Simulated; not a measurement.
# Bi2Te2Se (R-3m): further runs

Aim: see how the results for Bi2Te2Se move with the level of theory and the settings. Levels: PBEsol+D4, BLYP+D4, PBE. Tasks: relaxation of cell and atoms, single point.

Program: an electronic-structure code. These are calculated values, not measurements. Logs are shortened: lines on timing, memory, paths and dates and some standing lists are left out, and cuts for length are marked.

### 1 The structure

The structure is trigonal, space group R-3m (No. 166). Conventional cell: a = 4.322 Å, b = 4.322 Å, c = 31.757 Å, α = 90.00°, β = 90.00°, γ = 120.00°. Bi (site symmetry 3m) is surrounded by 3 Te at 3.05 Å and 3 Se at 3.11 Å. Te (site symmetry 3m) is surrounded by 3 Bi at 3.05 Å. Se (site symmetry -3m) has 6 Bi at 3.11 Å as nearest neighbours.

The cell is a database's computed one.

### 2 Relaxation of cell and atoms, PBEsol+D4

input.yaml reads:

```yaml
crystal:
  lattice:
    - [2.1609687617, 1.2476358963, 10.5855712543]
    - [-2.1609687617, 1.2476358963, 10.5855712543]
    - [0.0, -2.4952717926, 10.5855712543]
  atoms:
    - { symbol: Bi, position: [0.39172124, 0.39172124, 0.39172124] }
    - { symbol: Bi, position: [0.60827876, 0.60827876, 0.60827876] }
    - { symbol: Te, position: [0.78040487, 0.78040487, 0.78040487] }
    - { symbol: Te, position: [0.21959513, 0.21959513, 0.21959513] }
    - { symbol: Se, position: [0.0, 0.0, 0.0] }
hamiltonian:
  xc: pbesol
  pseudopotentials: { kind: paw }
  dispersion: d4
kpoints:
  mp_grid: { grid: [7, 7, 7] }
scf:
  occupations: { method: fermi_dirac, width: 0.05 }
output:
  forces: true
  stress: true
relax:
  f_tol: 0.01
  max_steps: 40
  cell: { stress_tol: 0.05 }
```

Potentials or basis: built-in PAW.

On the command line:

```console
dft run input.yaml --threads 2 --pin off --max-ram 5120MiB --backend cpu --events-out ev --progress --plain --runs-dir out
```

The log of the run:

```text
Warning: RAYON_NUM_THREADS=2 ignored (pool sized by the plan → 2); use --threads N
basis.fft_grid_basis auto: the FFT boxes are laid along the combinations [[1, 0, -1], [0, 1, -1], [0, 0, 1]] of the cell's own vectors, 4.322, 4.322 and 10.876 Å long. The dense box has 30×30×75 points. Along the cell's own vectors, as sized, it would have 75×75×75, 6.25 times as many. Of the 12 symmetry operations that the crystal satisfies within crystal.symmetry.tolerance (time reversal apart; of a slab, those that keep its plane) the dense box along the cell's own vectors carries 12, and the one as laid loses 8 of those. basis.fft_grid_basis: typed keeps the cell's own vectors: state it where this run's energies or levels are differenced outside the engine with another run's, or held beside a run that keeps those vectors.
Engine: dft, x86_64-unknown-linux-gnu
Pseudopotentials: kind: paw
Pseudopotential: Bi, paw, valence charge 15, recommended cutoff 420 eV (normal), Bi.paw
Pseudopotential: Te, paw, valence charge 16, recommended cutoff 420 eV (normal), Te.paw
Pseudopotential: Se, paw, valence charge 16, recommended cutoff 420 eV (normal), Se.paw
Functional definition: PBEsol
  exchange = pbesol_x
  correlation = pbesol_c
Crystal: 5 atoms, lattice volume = 171.239 Å³
Basis set: ecut = 420 eV, 3335 PW (Γ), FFT grids on a1−a3, a2−a3, a3, exchange–correlation on 60×60×150 points (8 copies of the dense FFT grid, shifted against one another)
Bands: 47, of which v1, the nominal top of the filled ones, is band 39 counted from 1 (38 counted from 0)
Symmetry: 12 space group operations
Space group: R-3m (ITA 166), of the structure as read, at distance tolerance 5.6e-5 Å
k-points: 44 of 343
Non-local potential: Bi, projectors of the file, l = 0: 2, l = 1: 2, l = 2: 2, l = 3: 2
Non-local potential: Te, projectors of the file, l = 0: 2, l = 1: 2, l = 2: 2, l = 3: 2
Non-local potential: Se, projectors of the file, l = 0: 2, l = 1: 2, l = 2: 3, l = 3: 1
PAW form: soft (Blöchl's): semilocal exchange-correlation on the pseudo side does not see the compensation charge
PAW frozen core: Bi, regenerated for the run's functional, and the local potential with it (the file was generated under x = pbe(κ = 0.804, μ = 0.2195149727645171), c = pbe(β = 0.06672455060314922))
PAW frozen core: Te, regenerated for the run's functional, and the local potential with it (the file was generated under x = pbe(κ = 0.804, μ = 0.2195149727645171), c = pbe(β = 0.06672455060314922))
PAW frozen core: Se, regenerated for the run's functional, and the local potential with it (the file was generated under x = pbe(κ = 0.804, μ = 0.2195149727645171), c = pbe(β = 0.06672455060314922))
PAW one-centre angular grid: Bi, 590 points (default); XC on 64 Gauss nodes
PAW one-centre angular grid: Te, 590 points (default); XC on 64 Gauss nodes
PAW one-centre angular grid: Se, 590 points (default); XC on 64 Gauss nodes
Initial density: superposition of atomic densities (neutral atoms: chi_scale 0, normalization atom), corrected by the library's trained network
Initial wavefunctions: pseudopotential atomic-orbital guess
Functional: x = pbesol(κ = 0.804, μ = 0.12345679012345678), c = pbesol(β = 0.046)
SCF iter   1: F=—  HF=-43713.919915 eV  |F-HF|=—  |Δ(HF+E_count)|=         —  Δρ=2.18e-3  dr2=2.08e-2  ethr=1.77e-3  ⟨swp⟩=8.8  Hψ=8839  notcnv=0  defer=5
preconditioner: auto → Resta (q_TF=auto, 2.393 Å⁻¹)  ε∞=4.1  [insulator: Δε(μ)=0.381 eV  Ē_g=8.588 eV  σ=0.050 eV  W_gap=0.95  n_scr=44 (ndim 8)  ℏωp=15.0 eV  f_vac=0.050  D(μ)=0.01/eV (n_scr^D=0)  ε∞_Penn≈4.1]
SCF iter   2: F=—  HF=-43713.912877 eV  |F-HF|=—  |Δ(HF+E_count)|=   7.04e-3  Δρ=1.03e-3  dr2=2.40e-3  ethr=2.67e-5  ⟨swp⟩=2.0  Hψ=3619  notcnv=0  defer=47
SCF iter   3: F=—  HF=-43713.912708 eV  |F-HF|=—  |Δ(HF+E_count)|=   1.68e-4  Δρ=5.10e-4  dr2=7.12e-4  ethr=3.08e-6  ⟨swp⟩=2.6  Hψ=3065  notcnv=0  defer=47
SCF iter   4: F=—  HF=-43713.912781 eV  |F-HF|=—  |Δ(HF+E_count)|=   7.31e-5  Δρ=1.95e-4  dr2=1.64e-4  ethr=9.13e-7  ⟨swp⟩=3.0  Hψ=3752  notcnv=0  defer=47
SCF iter   5: F=—  HF=-43713.912791 eV  |F-HF|=—  |Δ(HF+E_count)|=   9.80e-6  Δρ=8.37e-5  dr2=1.76e-5  ethr=2.11e-7  ⟨swp⟩=2.2  Hψ=2792  notcnv=0  defer=47
SCF iter   6: F=—  HF=-43713.912687 eV  |F-HF|=—  |Δ(HF+E_count)|=   1.04e-4  Δρ=1.80e-5  dr2=9.82e-7  ethr=2.25e-8  ⟨swp⟩=2.0  Hψ=2447  notcnv=0  defer=47
SCF iter   7: F=—  HF=-43713.912688 eV  |F-HF|=—  |Δ(HF+E_count)|=   1.13e-6  Δρ=6.41e-6  dr2=1.00e-7  ethr=1.26e-9  ⟨swp⟩=2.0  Hψ=3726  notcnv=0  defer=47
SCF iter   8: F=-43713.912688 eV  HF=-43713.912688 eV  |F-HF|=1.98e-8  |Δ(HF+E_count)|=   7.74e-8  Δρ=1.97e-6  dr2=1.19e-8  ethr=1.28e-10  ⟨swp⟩=4.9  Hψ=7548  notcnv=0
SCF 1 converged in 8 iterations: F = -43713.912688 eV  dr2 = 1.19e-8
relax step   1: F+E_penalty+E_count = -43713.91268808 eV  Δ(F+E_penalty+E_count) = +0.000e0 eV  max|allowed force component| = 5.512e-2 eV/Å  Δτ_max = 0.0000 Å  P = -2.604 GPa  Ω = 171.239 Å³  (8 SCF iters, dr2 threshold 1.00e-7 eV, accepted)
Crystal: 5 atoms, lattice volume = 151.936 Å³
Basis set: ecut = 420 eV, 2913 PW (Γ), FFT grids on a1−a3, a2−a3, a3, exchange–correlation on 60×60×150 points (8 copies of the dense FFT grid, shifted against one another)
Initial density: handed on by an earlier stage of this run
Initial wavefunctions: those handed on with the density
iter 1 solved again at ethr=7.06e-4 eV; its pass at ethr=3.10e-3 eV (dr2=5.50e-1 eV) is discarded
[... 52 lines left out ...]
preconditioner: auto → Kerker (q_TF=auto, 2.439 Å⁻¹)  [metal: Δε(μ)=0.058 eV  Ē_g=8.859 eV  σ=0.050 eV  W_gap=0.28  n_scr=42 (ndim 8)  ℏωp=15.9 eV  f_vac=0.010  D(μ)=0.06/eV (n_scr^D=0)]
SCF iter   2: F=—  HF=-43714.101811 eV  |F-HF|=—  |Δ(HF+E_count)|=   3.10e-6  Δρ=4.82e-5  dr2=1.75e-5  ethr=5.28e-8  ⟨swp⟩=1.0  Hψ=2068  notcnv=0
SCF iter   3: F=—  HF=-43714.101815 eV  |F-HF|=—  |Δ(HF+E_count)|=   4.14e-6  Δρ=1.08e-5  dr2=1.99e-6  ethr=2.24e-8  ⟨swp⟩=2.0  Hψ=2434  notcnv=0
SCF iter   4: F=—  HF=-43714.101684 eV  |F-HF|=—  |Δ(HF+E_count)|=   1.31e-4  Δρ=9.80e-6  dr2=4.92e-7  ethr=2.55e-9  ⟨swp⟩=2.1  Hψ=3617  notcnv=0
SCF iter   5: F=—  HF=-43714.101684 eV  |F-HF|=—  |Δ(HF+E_count)|=   7.46e-8  Δρ=3.28e-6  dr2=5.42e-8  ethr=6.30e-10  ⟨swp⟩=2.0  Hψ=2353  notcnv=0
SCF iter   6: F=-43714.101684 eV  HF=-43714.101684 eV  |F-HF|=9.46e-10  |Δ(HF+E_count)|=   3.10e-9  Δρ=1.24e-6  dr2=4.65e-9  ethr=1.23e-11  ⟨swp⟩=3.7  Hψ=9373  notcnv=0
SCF 6 converged in 6 iterations: F = -43714.101684 eV  dr2 = 4.65e-9
relax step   6: F+E_penalty+E_count = -43714.10168403 eV  Δ(F+E_penalty+E_count) = -2.127e-5 eV  max|allowed force component| = 2.277e-3 eV/Å  Δτ_max = 0.0036 Å  P = +0.007 GPa  Ω = 152.971 Å³  energy of the carried Pulay correction = +2.909e-3 eV  (6 SCF iters, dr2 threshold 9.56e-9 eV, accepted)
Basis set: ecut = 420 eV, 2973 PW (Γ), FFT grids on a1−a3, a2−a3, a3, exchange–correlation on 60×60×144 points (8 copies of the dense FFT grid, shifted against one another)
Initial wavefunctions: pseudopotential atomic-orbital guess (no wavefunctions were taken with the density)
iter 1 solved again at ethr=2.53e-7 eV; its pass at ethr=3.10e-3 eV (dr2=1.97e-4 eV) is discarded
SCF iter   1: F=—  HF=-43714.099051 eV  |F-HF|=—  |Δ(HF+E_count)|=         —  Δρ=1.10e-4  dr2=3.23e-6  ethr=2.53e-7  ⟨swp⟩=4.0  Hψ=14557  notcnv=0
SCF iter   2: F=—  HF=-43714.099057 eV  |F-HF|=—  |Δ(HF+E_count)|=   6.12e-6  Δρ=5.76e-5  dr2=8.93e-7  ethr=4.14e-9  ⟨swp⟩=2.0  Hψ=3676  notcnv=0
SCF iter   3: F=—  HF=-43714.099057 eV  |F-HF|=—  |Δ(HF+E_count)|=   5.90e-7  Δρ=1.13e-5  dr2=6.05e-8  ethr=1.14e-9  ⟨swp⟩=2.6  Hψ=3778  notcnv=0
SCF iter   4: F=—  HF=-43714.099057 eV  |F-HF|=—  |Δ(HF+E_count)|=   1.17e-8  Δρ=2.54e-6  dr2=5.64e-9  ethr=7.75e-11  ⟨swp⟩=2.0  Hψ=3786  notcnv=0
SCF iter   5: F=—  HF=-43714.099057 eV  |F-HF|=—  |Δ(HF+E_count)|=   2.24e-9  Δρ=5.18e-7  dr2=4.49e-10  ethr=7.24e-12  ⟨swp⟩=2.0  Hψ=3785  notcnv=0
SCF iter   6: F=—  HF=-43714.099057 eV  |F-HF|=—  |Δ(HF+E_count)|=  4.37e-11  Δρ=1.50e-7  dr2=1.01e-10  ethr=1.00e-12  ⟨swp⟩=5.2  Hψ=8019  notcnv=0
SCF iter   7: F=-43714.099057 eV  HF=-43714.099057 eV  |F-HF|=1.46e-11  |Δ(HF+E_count)|=  7.28e-12  Δρ=6.08e-8  dr2=4.02e-11  ethr=1.00e-12  ⟨swp⟩=5.0  Hψ=6980  notcnv=0
SCF 7 converged in 7 iterations: F = -43714.099057 eV  dr2 = 4.02e-11
relax step   7: F+E_penalty+E_count = -43714.09905738 eV  Δ(F+E_penalty+E_count) = +2.627e-3 eV  max|allowed force component| = 2.453e-3 eV/Å  Δτ_max = 0.0000 Å  P = +0.002 GPa  Ω = 152.971 Å³  stress off target by 4.03e-3 GPa  SCF on the basis re-selected at this cell (its energy is not comparable with the rows above)  (7 SCF iters)
basis re-selected at this cell: Δ(F+E_penalty+E_count) = +2.627e-3 eV, ΔP = -0.004 GPa vs the last step (what re-selecting the basis moved, of the pressure what is left beyond the Pulay correction that the steps carried, after the strain that the cell walked since its last selection, with what the two solves' SCF thresholds leave and, on support functions, any second-order correction that the steps lacked; it is no measure of the basis error at this ecutwfc). The dense FFT grid was sized anew with the basis: this SCF ran on 30×30×72 points, the steps before it on 30×30×75, so part of this shift can come from that change (see relax.cell in the input reference). This SCF's stress stands 4.03e-3 GPa from its target on what of the cell is left free (relax.cell.stress_tol is 5.00e-2 GPa) and its largest allowed force component is 2.45e-3 eV/Å (relax.f_tol is 1.00e-2 eV/Å): within both
SCF converged after 7 iterations
Free energy (F): -43714.099057 eV
Harris-Foulkes:  -43714.099057 eV  (|F-HF|=1.46e-11)
Internal energy: -43714.098604 eV  (E = F + TS)
E sigma→0 (E₀):  -43714.098831 eV
Entropy (-TS):   -0.000453 eV (-0.091 meV/atom)
Fermi energy:    9.913278 eV
--- Per-component energies (eV) ---
  E_band       = -1066.663758
  E_kinetic    = 1085.509051
  E_local      = -7966.446843  (includes V_loc(G=0)·N_el)
  E_nonlocal   = -81.687273
  E_hartree    = 3804.809566
  E_xc         = -652.966968
  E_vxc        = -597.463729  (∫ρ·V_xc dr)
  E_paw        = -32055.211922  (= ΣΔE_a)
  E_vpaw       = -1116.192047  (= ΣTr[D̂ρ^β])
  E_aug_tail   = -0.001913  (compensation charges beyond the density's cutoff)
  E_ewald      = -7848.612955
  E_disp       = -1.426931  (pairwise vdW)
  E_core_change = 1.937585  (= ΣΔE_core)
  E_smearing   = -0.000453  (= −TS)
  E_closure    = -0.000000  (closes the sum)
  Σ components = -43714.099057   (vs F -43714.099057, Δ=0.00e0)
--- Forces (eV/Å), atoms counted from 1 ---
  atom   1  Bi     0.00000000     0.00000000    -0.00245338
  atom   2  Bi     0.00000000     0.00000000     0.00245338
  atom   3  Te     0.00000000     0.00000000     0.00179815
  atom   4  Te     0.00000000    -0.00000000    -0.00179815
  atom   5  Se     0.00000000     0.00000000    -0.00000000
  max |Σ_I F_I| component: 4.63e-18 eV/Å
--- Stress (GPa, compression-positive) ---
        0.004027       0.000000      -0.000000
        0.000000       0.004027       0.000000
       -0.000000       0.000000      -0.001081
  P = ⅓ Tr σ = 0.0023 GPa (0.023 kbar)
--- Relaxed structure (6 steps of the walk, 6 accepted, 1 SCFs on fresh bases) ---
  F+E_penalty+E_count = -43714.09905738 eV   max|allowed force component| = 2.453e-3 eV/Å   (the final SCF, on the basis selected at the relaxed cell)
  cell:  # Å, volume = 152.9707 Å³
    - [2.127405532805095, 1.2282581570405207, 9.75701475276055]
    - [-2.127405532805095, 1.2282581570405207, 9.75701475276055]
    - [-4.466839568003405e-34, -2.4565163140810413, 9.75701475276055]
  atoms:
    - { symbol: Bi, position: [0.39518172783138783, 0.39518172783138783, 0.39518172783138783] }
    - { symbol: Bi, position: [0.6048182721686121, 0.6048182721686121, 0.6048182721686121] }
    - { symbol: Te, position: [0.7889633994990931, 0.7889633994990931, 0.7889633994990931] }
    - { symbol: Te, position: [0.21103660050090636, 0.21103660050090636, 0.21103660050090636] }
    - { symbol: Se, position: [2.185016357710696e-20, 2.1850163577106848e-20, 2.1850163577106665e-20] }
```

Wall time 42 s (2 threads of AMD EPYC 7B13 (Zen 3), shared host); peak memory 0.7 GiB.

What came out:

| Quantity | Value |
| --- | --- |
| Free energy | -43714.0991 eV |
| Relaxed volume | 30.59 Å³/atom |
| Relaxed cell | a = 10.062 Å, b = 10.062 Å, c = 10.062 Å, α = 24.41°, β = 24.41°, γ = 24.41° |
| Space group after relaxing (to 0.05 Å) | R-3m (No. 166) |
| Energy gained by relaxing | 37.3 meV/atom |
| Ionic steps | 7 |
| Pressure after relaxing | 0.0 GPa |

Forces in eV/Å, atoms in the order of the input:
```
Bi   0.000  0.000 -0.002
Bi   0.000  0.000  0.002
Te   0.000  0.000  0.002
Te   0.000  0.000 -0.002
Se   0.000  0.000  0.000
```

Step by step:
| step | energy change (eV) | largest force (eV/Å) | volume (Å³) |
| --- | --- | --- | --- |
| 1 | 0.0000 | 0.0551 | 171.24 |
| 2 | -0.1440 | 0.1405 | 151.94 |
| 3 | -0.1804 | 0.0294 | 152.35 |
| 4 | -0.1886 | 0.0213 | 153.25 |
| 5 | -0.1890 | 0.0124 | 152.88 |
| 6 | -0.1890 | 0.0023 | 152.97 |
| 7 | -0.1864 | 0.0025 | 152.97 |

Final structure:
```yaml
crystal:
  lattice:
    - [2.12741, 1.22826, 9.75701]
    - [-2.12741, 1.22826, 9.75701]
    - [0.00000, -2.45652, 9.75701]
  atoms:
    - { symbol: Bi, position: [0.39518, 0.39518, 0.39518] }
    - { symbol: Bi, position: [0.60482, 0.60482, 0.60482] }
    - { symbol: Te, position: [0.78896, 0.78896, 0.78896] }
    - { symbol: Te, position: [0.21104, 0.21104, 0.21104] }
    - { symbol: Se, position: [0.00000, 0.00000, 0.00000] }
```

Caveat: the plane-wave basis is chosen anew once the cell has moved, so the energies of steps on either side of that aren't comparable; spin-orbit coupling is left out, which moves the levels of the heavy elements; the PAW data sets come from PBE, with cores solved anew for the run's functional, which leaves a small shift of forces and pressure.

(Part 1 of 2 ends here.)
